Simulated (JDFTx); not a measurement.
# TlI (Pm-3m) in JDFTx: further runs

One crystal, TlI, is run at these levels: LDA; tasks: equation of state.

Program: JDFTx 1.7.0 (patched build). These are calculated values, not measurements. Logs are shortened: lines on timing, memory, paths and dates and some standing lists are left out, and cuts for length are marked. The log counts tension as positive stress, the text compression.

## 1. The structure

Symmetry: Pm-3m, No. 221, cubic system. The conventional cell has a = 4.198 Å, b = 4.198 Å, c = 4.198 Å, α = 90.00°, β = 90.00°, γ = 90.00°. Around Tl (site symmetry m-3m) lie 8 I at 3.64 Å. I (site symmetry m-3m) is surrounded by 8 Tl at 3.64 Å.

## 2. Equation of state, LDA, 34.77 Å³/atom (volume scaled by 0.94)

The input, TlI.in:

```
lattice Cubic 7.7711254371
coords-type Lattice
ion Tl     0.0000000000     0.0000000000     0.0000000000 1
ion I      0.5000000000     0.5000000000     0.5000000000 1

ion-species pseudo/Tl.upf
ion-species pseudo/I.upf
elec-cutoff 35 280
elec-ex-corr lda-PW
kpoint-folding 6 6 6
elec-smearing Fermi 0.0018374661
elec-n-bands 16
electronic-SCF nIterations 100 energyDiffThreshold 1e-09
electronic-minimize nIterations 30 energyDiffThreshold 1e-7
forces-output-coords Cartesian

dump-name run.$VAR
dump End Ecomponents EigStats BandEigs Kpoints Forces Stress ElecDensity Dtot KEdensity
```

Potentials or basis: PseudoDojo-SR-LDA-0.4.1-standard with smoothed tails.

Started as:

```console
jdftx -c 2 -i TlI.in -o TlI.out
```

The log of the run:

```text
*************** JDFTx 1.7.0 (patched build) ***************

[... 9 lines left out ...]
---------- Initializing the Grid ----------
R =
[      7.77113            0            0  ]
[            0      7.77113            0  ]
[            0            0      7.77113  ]
unit cell volume = 469.301
G =
[    0.80853          0          0  ]
[          0    0.80853          0  ]
[          0          0    0.80853  ]
Minimum fftbox size, Smin = [  60  60  60  ]
Chosen fftbox size, S = [  60  60  60  ]

---------- Initializing tighter grid for wavefunction operations ----------
R =
[      7.77113            0            0  ]
[            0      7.77113            0  ]
[            0            0      7.77113  ]
unit cell volume = 469.301
G =
[    0.80853          0          0  ]
[          0    0.80853          0  ]
[          0          0    0.80853  ]
Minimum fftbox size, Smin = [  44  44  44  ]
Chosen fftbox size, S = [  48  48  48  ]

---------- Exchange Correlation functional ----------
Initalized Slater LDA exchange.
Initalized Perdew-Wang LDA correlation.

---------- Setting up pseudopotentials ----------
Width of ionic core gaussian charges (only for fluid interactions / plotting) set to 0

Reading pseudopotential file 'pseudo/Tl.upf':
  'Tl' pseudopotential, 'SLA  PW   NOGX NOGC' functional
  Generated using ONCVPSP code by D. R. Hamann
  13 valence electrons, 3 orbitals, 6 projectors, 1001 radial grid points, with lMax = 2
    5D    l: 2   occupation: 10.0   eigenvalue: -0.574157
    6S    l: 0   occupation:  2.0   eigenvalue: -0.361232
    6P    l: 1   occupation:  1.0   eigenvalue: -0.094660
  Core radius for overlap checks: 2.47 bohrs.

Reading pseudopotential file 'pseudo/I.upf':
  'I' pseudopotential, 'SLA  PW   NOGX NOGC' functional
  Generated using ONCVPSP code by D. R. Hamann
  7 valence electrons, 2 orbitals, 6 projectors, 1001 radial grid points, with lMax = 2
    5S    l: 0   occupation:  2.0   eigenvalue: -0.648701
    5P    l: 1   occupation:  5.0   eigenvalue: -0.266021
  Core radius for overlap checks: 2.24 bohrs.

Initialized 2 species with 2 total atoms.

Folded 1 k-points by 6x6x6 to 216 k-points.

---------- Setting up k-points, bands, fillings ----------
Reduced to 20 k-points under symmetry.
Computing the number of bands and number of electrons
Calculating initial fillings.
nElectrons:  20.000000   nBands: 16   nStates: 20

----- Setting up reduced wavefunction bases (one per k-point) -----
average nbasis = 4641.079 , ideal nbasis = 4641.387

---------- Setting up ewald sum ----------
Optimum gaussian width for ewald sums = 2.761991 bohr.
Real space sum over 1331 unit cells with max indices [  5  5  5  ]
Reciprocal space sum over 2197 terms with max indices [  6  6  6  ]

---------- Allocating electronic variables ----------
Initializing wave functions:  linear combination of atomic orbitals
Note: number of bands (16) exceeds available atomic orbitals (13)
Tl pseudo-atom occupations:   s ( 2 )  p ( 1 )  d ( 10 )
I pseudo-atom occupations:   s ( 2 )  p ( 5 )
	FillingsUpdate:  mu: +0.249296130  nElectrons: 20.000000
LCAOMinimize: Iter:   0  F: -62.6014522219053120  |grad|_K:  1.953e-03  alpha:  1.000e+00
	FillingsUpdate:  mu: +0.244727511  nElectrons: 20.000000
LCAOMinimize: Iter:   1  F: -62.6070845128697258  |grad|_K:  1.523e-04  alpha:  4.994e-01  linmin: -3.062e-01  cgtest:  9.040e-01
LCAOMinimize: Encountered beta<0, resetting CG.
[... 4 lines of inner loops ...]
LCAOMinimize: Encountered beta<0, resetting CG.
	FillingsUpdate:  mu: +0.244380440  nElectrons: 20.000000
LCAOMinimize: Iter:   4  F: -62.6071156663541402  |grad|_K:  1.869e-07  alpha:  5.497e-01  linmin:  1.570e-04  cgtest: -3.238e-04
LCAOMinimize: Converged (|Delta F|<1.000000e-06 for 2 iters).

-------- Electronic minimization -----------
Will mix electronic density at each iteration.
	FillingsUpdate:  mu: +0.244380440  nElectrons: 20.000000
	FillingsUpdate:  mu: +0.238316881  nElectrons: 20.000000
SCF: Cycle:  0   F: -62.624659815466849   dF: -1.754e-02   |Residual|: 2.442e-02   |deigs|: 1.115e-01
	FillingsUpdate:  mu: +0.236476341  nElectrons: 20.000000
SCF: Cycle:  1   F: -62.625637787158169   dF: -9.780e-04   |Residual|: 9.775e-03   |deigs|: 4.559e-03
	FillingsUpdate:  mu: +0.235310468  nElectrons: 20.000000
SCF: Cycle:  2   F: -62.625791250762411   dF: -1.535e-04   |Residual|: 1.953e-03   |deigs|: 1.654e-03
	FillingsUpdate:  mu: +0.235295343  nElectrons: 20.000000
SCF: Cycle:  3   F: -62.625792734010709   dF: -1.483e-06   |Residual|: 3.940e-04   |deigs|: 2.177e-04
	FillingsUpdate:  mu: +0.235252802  nElectrons: 20.000000
SCF: Cycle:  4   F: -62.625793070904848   dF: -3.369e-07   |Residual|: 1.255e-04   |deigs|: 1.021e-04
	FillingsUpdate:  mu: +0.235252194  nElectrons: 20.000000
SCF: Cycle:  5   F: -62.625793144368046   dF: -7.346e-08   |Residual|: 4.627e-05   |deigs|: 1.055e-04
	FillingsUpdate:  mu: +0.235249533  nElectrons: 20.000000
SCF: Cycle:  6   F: -62.625793166558026   dF: -2.219e-08   |Residual|: 2.743e-05   |deigs|: 1.619e-04
	FillingsUpdate:  mu: +0.235250720  nElectrons: 20.000000
SCF: Cycle:  7   F: -62.625793173270331   dF: -6.712e-09   |Residual|: 2.809e-06   |deigs|: 8.273e-05
	FillingsUpdate:  mu: +0.235250706  nElectrons: 20.000000
SCF: Cycle:  8   F: -62.625793174388242   dF: -1.118e-09   |Residual|: 2.324e-06   |deigs|: 4.172e-05
	FillingsUpdate:  mu: +0.235250805  nElectrons: 20.000000
SCF: Cycle:  9   F: -62.625793174963320   dF: -5.751e-10   |Residual|: 1.142e-06   |deigs|: 6.791e-05
	FillingsUpdate:  mu: +0.235250775  nElectrons: 20.000000
SCF: Cycle: 10   F: -62.625793175053438   dF: -9.012e-11   |Residual|: 2.148e-07   |deigs|: 3.872e-05
SCF: Converged (|Delta E|<1.000000e-09 for 2 iters).

Setting wave functions to eigenvectors of Hamiltonian

# Stress tensor in Cartesian coordinates [Eh/a0^3]:
[  3.10594e-05            0            0  ]
[            0  3.10594e-05            0  ]
[            0            0  3.10594e-05  ]

# Ionic positions in lattice coordinates:
ion Tl   0.000000000000000   0.000000000000000   0.000000000000000 1
ion I   0.500000000000000   0.500000000000000   0.500000000000000 1

# Forces in Cartesian coordinates:
force Tl   0.000000000000000  -0.000000000000000  -0.000000000000000 1
force I  -0.000000000000000  -0.000000000000000  -0.000000000000000 1

# Energy components:
   Eewald =      -49.1874184286209584
       EH =       14.1056677044562466
     Eloc =      -41.7489976833453369
      Enl =       -8.4963034886329627
      Exc =      -22.9053341684240408
 Exc_core =       11.1033827893611807
       KE =       34.5032101097100607
-------------------------------------
     Etot =      -62.6257931654958000
       TS =        0.0000000095576355
-------------------------------------
        F =      -62.6257931750534382

IonicMinimize: Iter:   0  F: -62.625793175053438  |grad|_K:  9.913e-42
IonicMinimize: Converged (|grad|_K<1.000000e-04).

#--- Lowdin population analysis ---
# oxidation-state Tl +0.014
# oxidation-state I +0.017

Dumping 'run.eigStats' ...
	eMin: -0.236985 at state 0 ( [ +0.000000 +0.000000 +0.000000 ] spin 0 )
	HOMO: +0.211330 at state 10 ( [ +0.166667 +0.166667 +0.166667 ] spin 0 )
	mu  : +0.235251
	LUMO: +0.257087 at state 19 ( [ +0.500000 +0.500000 +0.500000 ] spin 0 )
	eMax: +0.690947 at state 19 ( [ +0.500000 +0.500000 +0.500000 ] spin 0 )
	HOMO-LUMO gap: +0.045757
	Optical gap  : +0.061872 at state 3 ( [ +0.000000 +0.000000 +0.500000 ] spin 0 )
Done!
[note: mu as printed may lie anywhere between the filled and the empty levels]
```

It took 22 s on 2 threads of Intel Xeon 6975P-C (Granite Rapids), shared host; peak memory 0.13 GiB.

What came out:

- Free energy: -1704.1346 eV
- Pressure: -0.9 GPa
- Band gap on the k mesh: 1.25 eV, indirect (least direct gap 1.68 eV)

Caveat: spin-orbit coupling is left out, which as a rule narrows the gap of such compounds by several tenths of an eV.

## 3. Equation of state, LDA, 35.51 Å³/atom (volume scaled by 0.96)

Changes to TlI.in since step 2:

```diff
@@ -1,2 +1,2 @@
-lattice Cubic 7.7711254371
+lattice Cubic 7.8258534757
 coords-type Lattice
@@ -17,2 +17,2 @@
 dump-name run.$VAR
-dump End Ecomponents EigStats BandEigs Kpoints Forces Stress ElecDensity Dtot KEdensity
+dump End Ecomponents EigStats BandEigs Kpoints Forces Stress
```

Potentials or basis: PseudoDojo-SR-LDA-0.4.1-standard with smoothed tails.

Started as:

```console
jdftx -c 2 -i TlI.in -o TlI.out
```

Wall time 20 s (2 threads of Intel Xeon 6975P-C (Granite Rapids), shared host); peak memory 0.13 GiB.

The run converged. Its results:

| Property | Result |
| --- | --- |
| Free energy | -1704.1241 eV |
| Pressure | -1.4 GPa |
| Band gap on the k mesh | 1.33 eV, indirect (least direct gap 1.73 eV) |

Caveat: spin-orbit coupling is left out, which as a rule narrows the gap of such compounds by several tenths of an eV.

## 4. Equation of state, LDA, 36.25 Å³/atom (volume scaled by 0.98)

Changes to TlI.in since step 3:

```diff
@@ -1,2 +1,2 @@
-lattice Cubic 7.8258534757
+lattice Cubic 7.8798265845
 coords-type Lattice
```

Started as:

```console
jdftx -c 2 -i TlI.in -o TlI.out
```

It took 22 s on 2 threads of Intel Xeon 6975P-C (Granite Rapids), shared host; peak memory 0.12 GiB.

It converged, with:

```yaml
Free_energy: -1704.1094 eV
Pressure: -1.8 GPa
Band_gap_on_the_k_mesh: 1.40 eV, indirect (least direct gap 1.78 eV)
```

Caveat: spin-orbit coupling is left out, which as a rule narrows the gap of such compounds by several tenths of an eV.

## 5. Equation of state, LDA, 36.99 Å³/atom

Changes to TlI.in since step 4:

```diff
@@ -1,2 +1,2 @@
-lattice Cubic 7.8798265845
+lattice Cubic 7.9330702712
 coords-type Lattice
```

Started as:

```console
jdftx -c 2 -i TlI.in -o TlI.out
```

Wall time 21 s (2 threads of Intel Xeon 6975P-C (Granite Rapids), shared host); peak memory 0.13 GiB.

The run converged. Its results:

```yaml
Free_energy: -1704.0913 eV
Pressure: -2.1 GPa
Band_gap_on_the_k_mesh: 1.47 eV, indirect (least direct gap 1.82 eV)
```

Caveat: spin-orbit coupling is left out, which as a rule narrows the gap of such compounds by several tenths of an eV.

## 6. Equation of state, LDA, 37.73 Å³/atom (volume scaled by 1.02)

Changes to TlI.in since step 5:

```diff
@@ -1,2 +1,2 @@
-lattice Cubic 7.9330702712
+lattice Cubic 7.9856086914
 coords-type Lattice
```

Potentials or basis: PseudoDojo-SR-LDA-0.4.1-standard with smoothed tails.

Started as:

```console
jdftx -c 2 -i TlI.in -o TlI.out
```

It took 21 s on 2 threads of Intel Xeon 6975P-C (Granite Rapids), shared host; peak memory 0.14 GiB.

Results (log left out):

```yaml
Free_energy: -1704.0702 eV
Pressure: -2.4 GPa
Band_gap_on_the_k_mesh: 1.53 eV, indirect (least direct gap 1.86 eV)
Loewdin_charges: Tl +0.07; I -0.04 e
```

Caveat: spin-orbit coupling is left out, which as a rule narrows the gap of such compounds by several tenths of an eV.

## 7. Equation of state, LDA, 38.47 Å³/atom (volume scaled by 1.04)

Changes to TlI.in since step 6:

```diff
@@ -1,2 +1,2 @@
-lattice Cubic 7.9856086914
+lattice Cubic 8.0374647463
 coords-type Lattice
```

Started as:

```console
jdftx -c 2 -i TlI.in -o TlI.out
```

Run time: 22 s. Hardware: 2 threads of Intel Xeon 6975P-C (Granite Rapids), shared host; peak memory 0.14 GiB.

Results (log left out):

```
Free energy            : -1704.0464 eV
Pressure               : -2.7 GPa
Band gap on the k mesh : 1.59 eV, indirect (least direct gap 1.89 eV)
Loewdin charges        : Tl +0.08; I -0.06 e
```

Caveat: spin-orbit coupling is left out, which as a rule narrows the gap of such compounds by several tenths of an eV.

## 8. Equation of state, LDA, 39.21 Å³/atom (volume scaled by 1.06)

Changes to TlI.in since step 7:

```diff
@@ -1,2 +1,2 @@
-lattice Cubic 8.0374647463
+lattice Cubic 8.0886601696
 coords-type Lattice
```

Started as:

```console
jdftx -c 2 -i TlI.in -o TlI.out
```

Run time: 21 s. Hardware: 2 threads of Intel Xeon 6975P-C (Granite Rapids), shared host; peak memory 0.14 GiB.

Results (log left out):

| Item | Value |
| --- | --- |
| Free energy | -1704.0203 eV |
| Pressure | -2.9 GPa |
| Band gap on the k mesh | 1.65 eV, indirect (least direct gap 1.93 eV) |
| Loewdin charges | Tl +0.09; I -0.07 e |

Caveat: spin-orbit coupling is left out, which as a rule narrows the gap of such compounds by several tenths of an eV.

## 9. Equation of state, LDA

Potentials or basis: PseudoDojo-SR-LDA-0.4.1-standard with smoothed tails.

This step only gathers the single runs of the series.

What came out:

* Equilibrium volume: 33.57 Å³/atom (rough: see the caveat)
* Bulk modulus: 28 GPa (rough)

Energy against volume, from the lowest point:
```csv
volume (Å³/atom),energy (meV/atom)
34.772,0.00
35.511,5.29
36.251,12.60
36.991,21.66
37.731,32.24
38.471,44.15
39.211,57.20
```

Caveat: the minimum lies near or beyond the end of the volumes run. The run has no spin-orbit coupling, so splittings on I, Tl are missing.

## 10. The reference run

An earlier run on the cell as given: functional PBEsol; potentials or basis PseudoDojo-SR-PBEsol-0.4.1-standard with smoothed tails; cutoff 952 eV; density cutoff 7619 eV; k mesh 6 × 6 × 6; occupations fermi-dirac, width 0.05 eV; no spin polarisation.

- Pressure: -0.9 GPa
- Band gap on the k mesh: 1.52 eV, indirect (least direct gap 1.87 eV)
- Loewdin charges: Tl +0.07; I -0.04 e
